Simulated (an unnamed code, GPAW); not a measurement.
## A script for CaC$_{2}$ (GLLB-SC)

These are simulated results from GPAW 26.7.0, not measurements. The cell began as a database structure and was relaxed with r2SCAN in plane waves (unnamed code). All runs are without spin polarisation.

Space group Immm (No. 71), orthorhombic; conventional cell a = 3.779 Å, b = 4.871 Å, c = 5.330 Å, 16.35 Å³ an atom. Around Ca lie 8 C at 2.62–2.74 Å; around C lie 1 C at 1.25 Å and 4 Ca at 2.62–2.74 Å.

GLLB-SC is a model potential. Its fundamental gap is the Kohn-Sham gap plus a derivative discontinuity, which the script evaluates at the band edges among the listed k points. Its total energy isn't variational and serves nothing here.

Input script:

```python
import json
from ase import Atoms
from gpaw import GPAW, PW, FermiDirac

atoms = Atoms(['Ca', 'C', 'C'],
              cell=[[-1.889343, 2.435368, 2.664948], [1.889343, -2.435368, 2.664948], [1.889343, 2.435368, -2.664948]],
              scaled_positions=[[-0.0, 0.0, 0.0], [0.371821, 0.5, 0.871821], [0.628179, 0.5, 0.128179]],
              pbc=True)
calc = GPAW(mode=PW(400), xc='GLLBSC', kpts={'size': (6, 6, 6), 'gamma': True},
            occupations=FermiDirac(0.02), maxiter=100, legacy_gpaw=True, txt='gpaw.txt')
atoms.calc = calc
res = {'energy': atoms.get_potential_energy(force_consistent=True)}
res['electrons'] = calc.get_number_of_electrons()
res['k'] = calc.get_ibz_k_points().tolist()
res['levels'] = [calc.get_eigenvalues(kpt=i).tolist() for i in range(len(res['k']))]
points = [[0.0, 0.0, 0.0], [0.5, 0.5, -0.5], [0.375656, 0.624344, -0.375656], [-0.375656, 0.375656, 0.375656], [0.458781, -0.458781, 0.458781], [0.541219, 0.458781, -0.458781], [0.0, 0.5, 0.0], [0.25, 0.25, 0.25], [0.5, 0.0, 0.0], [0.265625, -0.270833, 0.270833]]
bands = calc.fixed_density(kpts=points, symmetry='off', nbands=round(res['electrons']) // 2 + 6, convergence={'bands': -2}, txt='bands.txt')
res['points'] = [bands.get_eigenvalues(kpt=i).tolist() for i in range(len(points))]
homo, lumo = bands.get_homo_lumo()
potential = calc.hamiltonian.xc.response.calculate_discontinuity_potential(homo, lumo)
res['discontinuity'] = bands.hamiltonian.xc.response.calculate_discontinuity(potential)
json.dump(res, open('results.json', 'w'))
print('free energy (eV):', round(res['energy'], 5))
```

Command: `python run.py`.

The log gpaw.txt, trimmed of paths, versions and times, then the last line on the terminal. An iter line gives the energy in eV and the logarithms of the changes of orbitals (plane waves alone) and density (c: converged):

```
___ ___ ___ _ _ _
 |   |   |_  | | | |

 | | | | | . | | | |

 |__ |  _|___|_____|  26.7.0
 |___|_|

Input parameters:
  kpts: {gamma: True,
         size: (6, 6, 6)}
  maxiter: 100
  mode: {ecut: 400.0,
         name: pw}
  occupations: {fixmagmom: False,
                name: fermi-dirac,
                width: 0.02}
  xc: GLLBSC

System changes: positions, numbers, cell, pbc, initial_charges, initial_magmoms

Initialize ...

species:
  Ca:
    name:    Calcium
    Z:       20.0
    valence: 10
    core:    10
    charge:  0.0  # [|e|]
    compensation charges:
      type: gauss
      rc: 0.37  # [Å]
      lmax: 2
    cutoffs:
      filter: 2.10  # [Å]
      core: 1.17  # [Å]
    projectors
    | kind |    occ | energy [eV] | rcut [Å] |

    |------|--------|-------------|----------|

    |   3s |  2.000 |     -47.199 |    1.175 |

    |   4s |  2.000 |      -5.401 |    1.175 |

    |   3p |  6.000 |     -27.958 |    1.154 |

    |    p |        |      -0.747 |    1.154 |

    |    d |        |       0.000 |    0.937 |

    Using partial waves for Ca as LCAO basis

  C:
    name:    Carbon
    Z:       6.0
    valence: 4
    core:    2
    charge:  0.0  # [|e|]
    compensation charges:
      type: gauss
      rc: 0.20  # [Å]
      lmax: 2
    cutoffs:
      filter: 1.14  # [Å]
      core: 1.14  # [Å]
    projectors
    | kind |    occ | energy [eV] | rcut [Å] |

    |------|--------|-------------|----------|

    |   2s |  2.000 |     -16.165 |    0.635 |

    |   2p |  2.000 |      -7.173 |    0.635 |

    |    s |        |      11.046 |    0.635 |

    |    p |        |      20.038 |    0.635 |

    |    d |        |       0.000 |    0.635 |

    Using partial waves for C as LCAO basis

Reference energy: -20532.572400  # eV

Spin-paired calculation

Convergence criteria:
 Maximum [total energy] change in last 3 cyles: 0.0005 eV / valence electron
 Maximum integral of absolute [dens]ity change: 0.0001 electrons / valence electron
 Maximum integral of absolute [eigenst]ate change: 4e-08 eV^2 / valence electron
 Maximum number of scf [iter]ations: 100
 (Square brackets indicate name in SCF output, whereas a 'c' in
 the SCF output indicates the quantity has converged.)

Symmetries present (total): 8

  ( 1  1  1)  ( 1  0  0)  ( 0  1  0)  ( 0  0  1)  ( 0  0 -1)  ( 0 -1  0)
  ( 0  0 -1)  ( 0  1  0)  ( 1  0  0)  (-1 -1 -1)  ( 1  1  1)  (-1  0  0)
  ( 0 -1  0)  ( 0  0  1)  (-1 -1 -1)  ( 1  0  0)  (-1  0  0)  ( 1  1  1)

  (-1  0  0)  (-1 -1 -1)
  ( 0 -1  0)  ( 0  0  1)
  ( 0  0 -1)  ( 0  1  0)

216 k-points: 6 x 6 x 6 Monkhorst-Pack grid + [1/12,1/12,1/12]
46 k-points in the irreducible part of the Brillouin zone
       k-points in crystal coordinates                weights
   0:     0.00000000    0.00000000    0.00000000          1/216
   1:     0.16666667   -0.16666667   -0.16666667          2/216
   2:     0.16666667   -0.16666667    0.00000000          4/216
   3:     0.16666667   -0.16666667    0.16666667          2/216
   4:     0.16666667    0.00000000   -0.16666667          4/216
   5:     0.16666667    0.00000000    0.00000000          4/216
   6:     0.16666667    0.16666667   -0.16666667          2/216
   7:     0.33333333   -0.33333333   -0.33333333          2/216
   8:     0.33333333   -0.33333333   -0.16666667          4/216
   9:     0.33333333   -0.33333333    0.00000000          4/216
          ...
  45:     0.50000000    0.50000000    0.50000000          1/216

Wave functions: Plane wave expansion
  Cutoff energy: 400.000 eV
  Number of coefficients (min, max): 866, 918
  Pulay-stress correction: 0.000000 eV/Ang^3 (de/decut=0.000000)
  Using FFTW library
  ScaLapack parameters: grid=1x1, blocksize=None
  Wavefunction extrapolation:
    Improved wavefunction reuse through dual PAW basis

Occupation numbers: Fermi-Dirac:
  width: 0.0200  # eV

Eigensolver
   Davidson(niter=2)

Densities:
  Coarse grid: 20*20*20 grid
  Fine grid: 40*40*40 grid
  Total Charge: 0.000000

Density mixing:
  Method: separate
  Backend: msr1
  Linear mixing parameter: 0.05
  old densities: 10
  Width of damping distribution: 1.1
  Damping of long wavelength oscillations: 20

Hamiltonian:
  XC and Coulomb potentials evaluated on a 40*40*40 grid
  Using the GLLBSC Exchange-Correlation functional
  External potential:
    NoExternalPotential

XC parameters: GLLBSC functional being used consists of
  -----------------------------------------------------------------------
  | Weight | Module     | Description                                   |

  -----------------------------------------------------------------------
  |  1.000 | SCREENING  | GGA_X_PBE_SOL with 2 nearest neighbor stencil |

  |  1.000 | RESPONSE   | eps=0.0500 eV                                 |

  |  1.000 | XC         | GGA_C_PBE_SOL with 2 nearest neighbor stencil |

  -----------------------------------------------------------------------

Total number of cores used: 1

Number of atoms: 3
Number of atomic orbitals: 13
Number of bands in calculation: 13
Number of valence electrons: 18
Bands to converge: occupied

... initialized

Initializing position-dependent things.

Density initialized from atomic densities
Creating initial wave functions:
  13 bands from LCAO basis set
Positions:
   0 Ca     0.000000    0.000000    0.000000    ( 0.0000,  0.0000,  0.0000)
   1 C      1.889343    1.811042    0.000000    ( 0.0000,  0.0000,  0.0000)
   2 C     -0.000000    0.624326    2.664948    ( 0.0000,  0.0000,  0.0000)

Unit cell:
           periodic     x           y           z      points  spacing
  1. axis:    yes   -1.889343    2.435368    2.664948    20     0.1798
  2. axis:    yes    1.889343   -2.435368    2.664948    20     0.1541
  3. axis:    yes    1.889343    2.435368   -2.664948    20     0.1493

  Lengths:   4.074627   4.074627   4.074627
  Angles:  124.749706 106.590576  98.306978

Effective grid spacing dv^(1/3) = 0.1830

iter:   1   -23.383917
iter:   2   -24.549936   -0.83  -0.95
iter:   3   -23.946982   -0.06  -0.91
iter:   4   -21.783777   -1.13  -0.83
iter:   5   -21.425920   -0.65  -0.95
iter:   6   -21.054884   -2.23  -1.45
iter:   7   -20.888734   -2.11  -2.07
iter:   8   -21.004326   -2.56  -1.99
iter:   9   -20.991640   -3.77  -2.72
iter:  10   -20.984169   -4.96  -3.03
iter:  11   -20.981376   -5.24  -3.73
iter:  12   -20.984475c  -5.93  -3.65
iter:  13   -20.985168c  -6.45  -4.14c
iter:  14   -20.984965c  -7.76c -4.64c

Converged after 14 iterations.

Energy contributions relative to reference atoms: (reference = -20532.572400)

Kinetic:        +27.878168
Potential:      -24.576458
External:        +0.000000
XC:             -23.600466
Entropy (-ST):   -0.000000
Local:           -0.686210
SIC:             +0.000000
--------------------------
Free energy:    -20.984965
Extrapolated:   -20.984965

GLLBSC response reference energy: 0.58208 eV (from HOMO)

Showing only first 2 kpts
 Kpt  Band  Eigenvalues  Occupancy
  0     7      0.33918    2.00000
  0     8      0.52927    2.00000
  0     9      3.85887    0.00000
  0    10      5.09811    0.00000

  1     7      0.00187    2.00000
  1     8      0.30218    2.00000
  1     9      4.69788    0.00000
  1    10      6.00433    0.00000

Fermi level: 3.39517

Gap: 3.277 eV
Transition (v -> c):
  (s=0, k=15, n=8, [0.33, -0.17, 0.17]) -> (s=0, k=0, n=9, [0.00, 0.00, 0.00])
Direct/indirect transitions are different
Direct gap: 3.330 eV
Transition at: (s=0, k=0, n=8, [0.00, 0.00, 0.00])

free energy (eV): -20.98497
```

The gap in the log is over the mesh alone; results.json adds the listed points. GLLB-SC gives a gap of 4.74 eV (3.225 eV Kohn-Sham over the listed points plus 1.519 eV discontinuity). On the same cell, plane-wave PBE (unnamed code, 8×8×8 k points and the special points) gives a gap of 2.38 eV and r2SCAN a gap of 2.75 eV; on shared hosts these took about 4.4 and 11 core-seconds on the 3-atom cell. Semilocal gaps usually lie below measured ones.
